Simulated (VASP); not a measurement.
Runs of VASP 6.6.1 on PbAu2. Symmetry: Fd-3m, No. 227, cubic system. The conventional cell has a = 7.927 Å, b = 7.927 Å, c = 7.927 Å, α = 90.00°, β = 90.00°, γ = 90.00°. Pb (site symmetry -43m) has 12 Au at 3.29 Å and 4 Pb at 3.43 Å as nearest neighbours. Around Au (site symmetry -3m) lie 6 Au at 2.80 Å. 

| task | level | potentials or basis | cell | cutoff (eV) | smearing | gap on the mesh (eV) | pressure (GPa) | relaxed volume (Å³/atom) |
| --- | --- | --- | --- | --- | --- | --- | --- | --- |
| band structure | PBE | VASP PAW PBE potentials, release 64 (Pb_d, Au) | as given | 520 | fermi-dirac 0.05 eV | - | 7.0 | - |
| band structure | LDA | VASP PAW LDA potentials, release 64 (Pb_d, Au) | as given | 520 | fermi-dirac 0.05 eV | - | (a) | - |
| relaxation of cell and atoms | PBE | VASP PAW PBE potentials, release 64 (Pb_d, Au) | relaxed | 600 | fermi-dirac 0.05 eV | none | 0.0 | (b) |
| relaxation of cell and atoms | LDA | VASP PAW LDA potentials, release 64 (Pb_d, Au) | relaxed | 600 | fermi-dirac 0.05 eV | none | 0.0 | 20.41 |
| single point | PBE | VASP PAW PBE potentials, release 64 (Pb_d, Au) | as given | 520 | gaussian 0.011 eV | none | 7.1 | - |

Alike in all rows: no spin polarisation; k mesh 6 × 6 × 6.

Task: Estimate the missing entries.

Result: (a) -1.9; (b) 22.24.

Caveats: spin-orbit coupling is left out, which moves the levels of the heavy elements (some runs).

A k mesh can miss the band edges, and the runs leave out spin-orbit coupling on Au, Pb.

A gap of «none» marks a metal or a gap under the smearing width.

Wall-clock times with 6 atoms in the input: PBE single point, 2.5 min; PBE cell relaxation, 7.1 min; PBE band structure, 11 min; LDA band structure, 11 min; LDA cell relaxation, 12 min. They ran on one MPI rank of Intel Xeon Platinum 8375C (Ice Lake). Launch command: `mpirun -np 1 vasp_std > vasp.out`. This isn't a like-for-like benchmark. The hosts were shared with other jobs.
